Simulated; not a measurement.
The system is EuSe.

```
Eu Se
1.0
     3.77602    0.00000    0.00000
     0.00000    3.77602    0.00000
     0.00000    0.00000    3.77602
Eu Se
1 1
Direct
  0.00000 0.00000 0.00000
  0.50000 0.50000 0.50000
```

The cell comes from a database or a generator and needn't be the stable form of this composition.

```yaml
Program: an electronic-structure code
Task: single point
Functional: PBE
Potentials_or_basis: built-in PAW
Cutoff: "420 eV (not typed: the program's choice for these potentials)"
k_mesh: 7 × 7 × 7
Occupations: fermi-dirac, width 0.05 eV
Spin: collinear spin, ferromagnetic start
Starting_moments: "[7.0, 0.0] μB"
```

On this cell: pressure -1.6 GPa; largest force zero by symmetry; net moment 7.00 μB per cell; site moments Eu +6.88; Se -0.07 μB; band gap on the k mesh none (metal or under the smearing width).

The same run follows on a disturbed copy (atoms moved at random, drawn with an rms of 0.05 Å):

```
CELL_PARAMETERS angstrom
3.77602 0.00000 0.00000
0.00000 3.77602 0.00000
0.00000 0.00000 3.77602
ATOMIC_POSITIONS crystal
Eu 0.00024 0.00254 0.00634
Se 0.51017 0.50357 0.49791
```

Problem. What changes?

Solution. The energy (extrapolated to zero smearing) moves by +0.6 meV/atom; pressure -1.6 GPa; largest force 0.045 eV/Å; net moment 7.00 μB per cell; site moments Eu +6.87; Se -0.07 μB; band gap on the k mesh none (metal or under the smearing width).

Forces on the atoms (eV/Å):
```
Eu   0.034  0.004 -0.029
Se  -0.034 -0.004  0.029
```

Caveats: spin-orbit coupling is left out, which moves the levels of the heavy elements; a cell with one magnetic atom can't hold antiferromagnetic order, which such compounds often take; without U or exact exchange the f levels are misplaced, which can close gaps and shift moments and volumes.

Run times: of two timed runs behind this (PBE single point; inputs of 2 atoms), the shorter needed 3.6 s of wall time and the longer 45 s, on 2 threads of Arm Neoverse V2. Launch command: `dft run input.yaml --threads 2 --pin off --max-ram 5120MiB --backend cpu --events-out ev --progress --plain --runs-dir out`. The hosts were shared with other jobs. The program was a development build.
